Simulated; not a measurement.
**CdTe: the effect of functional**

The system is CdTe.

```xyz
4
Lattice="4.6333 0.0000 0.0000 -2.3166 4.0125 0.0000 0.0000 0.0000 7.6024" Properties=species:S:1:pos:R:3 pbc="T T T"
Te    2.3166    1.3375    6.6494
Te    0.0000    2.6750    2.8481
Cd    2.3166    1.3375    3.8040
Cd    0.0000    2.6750    0.0028
```

Measurements of this composition are mostly on another form, of space group No. 216.

Alike in all runs:

* Program: an electronic-structure code
* Task: band structure
* Potentials or basis: all-electron LAPW, scalar-relativistic
* Basis error allowed: 0.002 eV/atom
* k mesh: 7 × 7 × 4
* Occupations: fermi-dirac, width 0.05 eV
* Spin: no spin polarisation

Q: One run gave: gap on the mesh 0.59 eV; pressure -1.3 GPa. Which functional did it use?
A. PBEsol
B. LDA
C. r2SCAN

A: A.

```tsv
functional	cutoff	gap on the mesh (eV)	pressure (GPa)
LDA	227 eV (chosen from the basis error)	0.43	-2.7
PBEsol	227 eV (chosen from the basis error)	0.59	-1.3
r2SCAN	226 eV (chosen from the basis error)	1.21	-0.1
```

Caveats: spin-orbit coupling is left out, which moves the levels of the heavy elements.

Wall time of the runs with 4 atoms in the input: LDA band structure, 48 s; PBEsol band structure, 49 s; r2SCAN band structure, 55 s. They ran on 2 threads of Arm Neoverse V1. The times give a sense of scale, and aren't a controlled comparison. The hosts were shared, and the program was a development build.
